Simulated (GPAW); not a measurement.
# SnP (I4mm) in GPAW: convergence with basis set

Aim: find how far basis set must go before the results for SnP settle, at PBE. This setting moves, with any that are tied to it; all else stays.

Everything below comes from runs of GPAW 26.7.0. Logs are shortened: lines on timing, memory, paths and dates and some standing lists are left out, and cuts for length are marked. The log counts tension as positive stress, the text compression.

## 1. The structure

The structure is tetragonal, space group I4mm (No. 107). The conventional cell has a = 3.841 Å, b = 3.841 Å, c = 6.070 Å, α = 90.00°, β = 90.00°, γ = 90.00°. Sn (site symmetry 4mm) is surrounded by 5 P at 2.61 to 2.75 Å. P (site symmetry 4mm) has 5 Sn at 2.61 to 2.75 Å as nearest neighbours.

The cell comes from a database or a generator and needn't be the stable form of this composition.

## 2. With basis set lcao:sz(dzp)

The input, run.py:

```python
from ase.dft.bandgap import bandgap
from ase.io import read, write
from gpaw import GPAW

atoms = read('SnP.xyz')

calc = GPAW(mode='lcao',
            h=0.16,
            basis='sz(dzp)',
            xc='PBE',
            kpts={'size': (6, 6, 6), 'gamma': True},
            occupations={'name': 'fermi-dirac', 'width': 0.05},
            convergence={'density': 1e-05, 'energy': 1e-05},
            maxiter=100,
            txt='gpaw.txt')
atoms.calc = calc
energy = atoms.get_potential_energy()
forces = atoms.get_forces()
calc.write('gs.gpw')
write('result.traj', atoms)
print(f'Energy: {energy:.6f} eV')
print('Forces (eV/A):')
print(forces.round(4))
print('Fermi level:', round(calc.get_fermi_level(), 4), 'eV')
print(f'Gap: {bandgap(calc)[0]:.4f} eV, direct: {bandgap(calc, direct=True)[0]:.4f} eV')
```

The input, SnP.xyz:

```xyz
2
Lattice="-1.9203422812 1.9203422812 3.0350411077 1.9203422812 -1.9203422812 3.0350411077 1.9203422812 1.9203422812 -3.0350411077" Properties=species:S:1:pos:R:3 pbc="T T T"
Sn     0.0000000000      0.0000000000      0.0036960731
P      0.0000000000      0.0000000000      3.4683970242
```

Potentials or basis: GPAW PAW data sets (gpaw-data 1.2.1), lcao:sz(dzp).

Launch:

```console
> OMP_NUM_THREADS=1 python run.py
```

gpaw.txt:

```text
__  _  _
 | _ |_)|_||  |
 |__||  | ||/\| - 26.7.0

Input parameters:
  mode=LCAO(),
  basis={'default': 'sz(dzp)'},
  convergence={'density': 1e-05, 'energy': 1e-05},
  h=0.16,
  kpts=MonkhorstPack(size=(6, 6, 6), gamma=True),
  maxiter=100,
  occupations=Occupations(name='fermi-dirac', width=0.05),
  xc=XC(name='PBE')

       P

       Sn

Atoms  # Å, Bohr magnetons
|   | symbol |        x |        y |        z |    initial magnetic moments |
|---|--------|----------|----------|----------|-----------------------------|
| 0 |     Sn | 0.000000 | 0.000000 | 0.003696 | ( 0.0000,  0.0000,  0.0000) |
| 1 |      P | 0.000000 | 0.000000 | 3.468397 | ( 0.0000,  0.0000,  0.0000) |

Unit cell  # Å
| periodic |         x |         y |         z |  lengths |     angles |
|----------|-----------|-----------|-----------|----------|------------|
|      yes | -1.920342 |  1.920342 |  3.035041 | 4.072702 | 123.734566 |
|      yes |  1.920342 | -1.920342 |  3.035041 | 4.072702 | 123.734566 |
|      yes |  1.920342 |  1.920342 | -3.035041 | 4.072702 |  83.644764 |

Number of symmetries: 8
Symmetry operations  # r_c * U_cc + t_c -> r_c
|   | kind |            matrix            |
|---|------|------------------------------|
| 0 |  σ   |  1, 1, 1,  0, 0,-1,  0,-1, 0 |
| 1 |  C4  |  1, 1, 1,  0, 0,-1, -1, 0, 0 |
| 2 |  E   |  1, 0, 0,  0, 1, 0,  0, 0, 1 |
| 3 |  σ   |  1, 0, 0,  0, 1, 0, -1,-1,-1 |
| 4 |  σ   |  0, 1, 0,  1, 0, 0,  0, 0, 1 |
| 5 |  C2  |  0, 1, 0,  1, 0, 0, -1,-1,-1 |
| 6 |  C4  |  0, 0,-1,  1, 1, 1,  0,-1, 0 |
| 7 |  σ   |  0, 0,-1,  1, 1, 1, -1, 0, 0 |

BZ-sampling:
  Number of BZ points: 216
  Number of IBZ points: 30

  Monkhorst-Pack size: [6, 6, 6]
  Monkhorst-Pack shift: [0.08333333333333333, 0.08333333333333333, 0.08333333333333333]

K-points  # in reciprocal-cell coordinates
|     |                                coordinates |     weight |
[... 261 lines left out ...]
      File: <dir>
      Number of radial functions: 2
      Number of spherical harmonics: 4
        l=0, rc=6.0938 Bohr: 3s-sz confined orbital
        l=1, rc=7.7031 Bohr: 3p-sz confined orbital
      Number of RI-basis functions 0

Reference energy: -177313.606966  # eV

eigensolver:
  <gpaw.new.lcao.eigensolver.LCAOEigensolver object>
density mixing:
  MSR1-Mixer
  Pratt-step length: 0.05
  Maximum mixing coefficient: 0.75
  Old densities: 10
  SVD Regularization: 0.005
  Good broyden scale: 1.0
  Trust region scale: 1.0
  Backstep threshold: 4.0
  History deletion threshold: 6.0
  Fourier metric: weight=20.0, sigma=0.015

occupation numbers:
  Fermi-Dirac:
    width: 0.0500  # eV

FastPoissonSolver using
    Stencil: 12*3+1=37 point O(h^6) finite-difference Laplacian
    FFT axes: [np.int64(0), np.int64(1), np.int64(2)]
    FST axes: []

xc functional:
  name: PBE with 2 nearest neighbor stencil
interpolation: tri-quintic # 5. degree polynomial

convergence criteria:
- Maximum integral of absolute [dens]ity change: 1e-05 electrons / valence electron
- Maximum [total energy] change in last 3 cyles: 1e-05 eV / valence electron
- Maximum integral of absolute [eigenst]ate change: 4e-08 eV^2 / valence electron
maximum number of iterations: 100

SCF iterations
|iter     | |      energy | eigst |  dens |
|---------|-|-------------|-------|-------|
|iter:   1| |   -7.799621 |      c|       |
|iter:   2| |   -7.779766 |      c| -1.36 |
|iter:   3| |   -7.695096 |      c| -1.39 |
|iter:   4| |   -7.693977 |      c| -2.12 |
|iter:   5| |   -7.693804 |      c| -2.52 |
|iter:   6| |   -7.693798c|      c| -3.65 |
|iter:   7| |   -7.693798c|      c| -4.86 |
|iter:   8| |   -7.693798c|      c| -5.45c|

Converged in 8 steps
Energy contributions relative to reference atoms: (reference = -177313.606966)

Energy contributions:
  Kinetic:          63.112593
  Coulomb:         -57.260990
  Zero:              0.067127
  External:          0.000000
  Xc:              -13.608575
  Entropy:          -0.007905
  Spinorbit:         0.000000
  ----------------------------
  Free energy:      -7.697750
  Extrapolated:     -7.693798

dipole moment: (-11.625740, -11.625740, -1.287037)  # |e|*Ang

Fermi level: 7.650
Eigenvalues  # (at kpt = [0.000, 0.000, 0.000])
| band index |      eig [eV] | occ [0-2] |
|------------|---------------|-----------|
|          0 |       -13.574 |     2.000 |
|        ... |               |           |
|          2 |       -13.543 |     2.000 |
|          3 |       -13.541 |     2.000 |
|          4 |       -13.541 |     2.000 |
|          5 |        -5.875 |     2.000 |
|          6 |         5.350 |     2.000 |
|          7 |         5.773 |     2.000 |
|          8 |         5.773 |     2.000 |
|          9 |         6.301 |     2.000 |
|         10 |        11.661 |     0.000 |
|         11 |        13.497 |     0.000 |
|         12 |        13.497 |     0.000 |

No gap
No difference between direct/indirect transitions

Forces  # eV/Ang
|       x |       y |        z |
|---------|---------|----------|
| 0.00000 | 0.00000 |  0.41553 |  # Sn   0
| 0.00000 | 0.00000 | -0.41408 |  # P    1

# Writing to gs.gpw (mode='')
```

stdout:

```text
<dir> UserWarning: Initial realspace grid (20,20,16) inconsistent with symmetries.
  warnings.warn(
<dir> UserWarning: Using symmetrized grid: (20,20,20).

  warnings.warn('Using symmetrized grid: ({},{},{}).\n'.format(*N_c))
Energy: -7.693798 eV
Forces (eV/A):
[[ 0.      0.      0.4155]
 [ 0.      0.     -0.4141]]
Fermi level: 7.65 eV
Gap: 0.0000 eV, direct: 0.0000 eV
```

Wall time 15 s (1 thread of Intel Xeon 6975P-C (Granite Rapids), shared host); peak memory 0.17 GiB.

Results:

| Property | Result |
| --- | --- |
| Free energy | -7.6978 eV |
| Largest force | 0.416 eV/Å |
| Band gap on the k mesh | none (metal or under the smearing width) |

## 3. With basis set lcao:szp(dzp)

Changes to run.py since step 2:

```diff
@@ -8,3 +8,3 @@
             h=0.16,
-            basis='sz(dzp)',
+            basis='szp(dzp)',
             xc='PBE',
```

SnP.xyz is that of step 2.

Potentials or basis: GPAW PAW data sets (gpaw-data 1.2.1), lcao:szp(dzp).

Launch:

```console
> OMP_NUM_THREADS=1 python run.py
```

Run time: 54 s. Hardware: 1 thread of Intel Xeon 6975P-C (Granite Rapids), shared host; peak memory 0.18 GiB.

What came out:

* Free energy: -8.6403 eV
* Largest force: 0.252 eV/Å
* Band gap on the k mesh: none (metal or under the smearing width)

## 4. With basis set lcao:dz(dzp)

Changes to run.py since step 3:

```diff
@@ -8,3 +8,3 @@
             h=0.16,
-            basis='szp(dzp)',
+            basis='dz(dzp)',
             xc='PBE',
```

SnP.xyz is that of step 3.

Potentials or basis: GPAW PAW data sets (gpaw-data 1.2.1), lcao:dz(dzp).

Launch:

```console
> OMP_NUM_THREADS=1 python run.py
```

Wall time 23 s (1 thread of Intel Xeon 6975P-C (Granite Rapids), shared host); peak memory 0.18 GiB.

What came out:

| Item | Value |
| --- | --- |
| Free energy | -8.2998 eV |
| Largest force | 0.340 eV/Å |
| Band gap on the k mesh | none (metal or under the smearing width) |

## 5. With basis set lcao:dzp

Changes to run.py since step 4:

```diff
@@ -8,3 +8,3 @@
             h=0.16,
-            basis='dz(dzp)',
+            basis='dzp',
             xc='PBE',
```

SnP.xyz is that of step 4.

Potentials or basis: GPAW PAW data sets (gpaw-data 1.2.1), lcao:dzp.

Launch:

```console
> OMP_NUM_THREADS=1 python run.py
```

It took 71 s on 1 thread of Intel Xeon 6975P-C (Granite Rapids), shared host; peak memory 0.19 GiB.

It converged, with:

```
Free energy            : -8.9304 eV
Largest force          : 0.183 eV/Å
Band gap on the k mesh : none (metal or under the smearing width)
```

## 6. With basis set fd

Changes to run.py since step 5:

```diff
@@ -6,5 +6,4 @@
 
-calc = GPAW(mode='lcao',
+calc = GPAW(mode='fd',
             h=0.16,
-            basis='dzp',
             xc='PBE',
@@ -12,2 +11,3 @@
             occupations={'name': 'fermi-dirac', 'width': 0.05},
+            nbands=18,
             convergence={'density': 1e-05, 'energy': 1e-05},
```

SnP.xyz is that of step 5.

Potentials or basis: GPAW PAW data sets (gpaw-data 1.2.1), fd.

Launch:

```console
> OMP_NUM_THREADS=1 python run.py
```

It took 29 s on 1 thread of Intel Xeon 6975P-C (Granite Rapids), shared host; peak memory 0.27 GiB.

The run converged. Its results:

```
Free energy            : -9.4548 eV
Largest force          : 0.142 eV/Å
Band gap on the k mesh : none (metal or under the smearing width)
```

## 7. With basis set pw

Changes to run.py since step 6:

```diff
@@ -2,3 +2,4 @@
 from ase.io import read, write
-from gpaw import GPAW
+from ase.units import GPa
+from gpaw import GPAW, PW
 
@@ -6,4 +7,3 @@
 
-calc = GPAW(mode='fd',
-            h=0.16,
+calc = GPAW(mode=PW(600),
             xc='PBE',
@@ -18,2 +18,3 @@
 forces = atoms.get_forces()
+stress = atoms.get_stress()
 calc.write('gs.gpw')
@@ -23,2 +24,3 @@
 print(forces.round(4))
+print('Stress (GPa):', (stress / GPa).round(3))
 print('Fermi level:', round(calc.get_fermi_level(), 4), 'eV')
```

SnP.xyz is that of step 6.

Potentials or basis: GPAW PAW data sets (gpaw-data 1.2.1), pw.

Launch:

```console
> OMP_NUM_THREADS=1 python run.py
```

Run time: 8.5 s. Hardware: 1 thread of Intel Xeon 6975P-C (Granite Rapids), shared host; peak memory 0.16 GiB.

It converged, with:

```yaml
Free_energy: -9.4245 eV
Pressure: 1.2 GPa
Largest_force: 0.141 eV/Å
Band_gap_on_the_k_mesh: none (metal or under the smearing width)
```

## 8. The series at a glance

| basis set | energy less the tightest run, at zero smearing (meV/atom) | largest force (eV/Å) | SCF cycles | CPU time (s) | peak memory (GiB) |
| --- | --- | --- | --- | --- | --- |
| lcao:sz(dzp) | 863.80 | 0.416 | 8 | 15 | 0.17 |
| lcao:szp(dzp) | 392.21 | 0.252 | 8 | 54 | 0.18 |
| lcao:dz(dzp) | 562.73 | 0.340 | 9 | 23 | 0.18 |
| lcao:dzp | 247.05 | 0.183 | 9 | 71 | 0.19 |
| fd | -15.16 | 0.142 | 10 | 29 | 0.27 |
| pw | 0.00 | 0.141 | 9 | 8.5 | 0.16 |

Against the tightest run, the largest force stays within 0.005 eV/Å from fd on. Not settled before the last step: the energy (to 1 meV/atom). The tightest run that finished is the yardstick and may itself not be fully converged.

Caveats: all runs use coarse meshes.
